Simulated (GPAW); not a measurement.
**Hf: relaxation of cell and atoms with PBEsol**

The system is Hf.

```
Hf
1.0
    -1.80500    1.80500    1.80500
     1.80500   -1.80500    1.80500
     1.80500    1.80500   -1.80500
Hf
1
Direct
  0.00000 0.00000 0.00000
```

This isn't the form of Hf at room conditions, which is hcp.

```json
{
  "Program": "GPAW 26.7.0",
  "Task": "relaxation of cell and atoms",
  "Functional": "PBEsol",
  "Potentials or basis": "PAW data sets generated in the run's folder for this functional",
  "Cutoff": "600 eV",
  "Basis": "pw",
  "k mesh": "10 × 10 × 10",
  "Occupations": "fermi-dirac, width 0.05 eV",
  "Spin": "no spin polarisation",
  "Target pressure": "20 GPa",
  "Maxiter": "150",
  "Optimizer": "BFGS",
  "Fmax": "0.02 eV/Å",
  "Max steps": "60",
  "Convergence": "density=1e-05 forces=0.0001"
}
```

* Relaxed volume: 18.41 Å³/atom
* Relaxed cell: a = 2.881 Å, b = 2.881 Å, c = 2.881 Å, α = 109.47°, β = 109.47°, γ = 109.47°
* Space group after relaxing (to 0.05 Å): Im-3m (No. 229)
* Energy change on relaxing (the enthalpy is what falls): +111.4 meV/atom
* Ionic steps: 4
* Pressure after relaxing: 20.0 GPa
* Band gap on the k mesh: none (metal or under the smearing width)

Step by step:
| step | energy change (eV) | largest force (eV/Å) | pressure (GPa) | volume (Å³) |
| --- | --- | --- | --- | --- |
| 1 | 0.0000 | 0.0000 | -8.66 | 23.52 |
| 2 | -0.0040 | 0.0000 | 10.68 | 19.64 |
| 3 | 0.1170 | 0.0000 | 20.38 | 18.36 |
| 4 | 0.1114 | 0.0000 | 19.97 | 18.41 |

Final structure:
```yaml
crystal:
  lattice:
    - [-1.66337, 1.66337, 1.66337]
    - [1.66337, -1.66337, 1.66337]
    - [1.66337, 1.66337, -1.66337]
  atoms:
    - { symbol: Hf, position: [0.00000, 0.00000, 0.00000] }
```

Levels at points of the mesh, in eV from the Fermi level:
```
           k point  band 4  band 5  band 6  band 7  band 8  band 9
(0.00, 0.00, 0.00)  -29.14   -7.64    1.57    1.57    1.57    4.94
(0.50, 0.50, 0.00)  -29.15   -4.09   -0.97    1.96    4.91    6.11
(0.50, 0.50, 0.50)  -30.18   -3.59   -3.59    8.28    8.28    8.28
```

Wall time 42 s on 1 thread of Arm Neoverse V1, with other jobs on the host, peak memory 0.16 GiB.

Caveat: the real-space grid changes only in steps as the cell moves; the volume moved by over 15 % at a fixed basis, so the end points are rough. Spin-orbit coupling is left out, which matters for the levels of Hf.
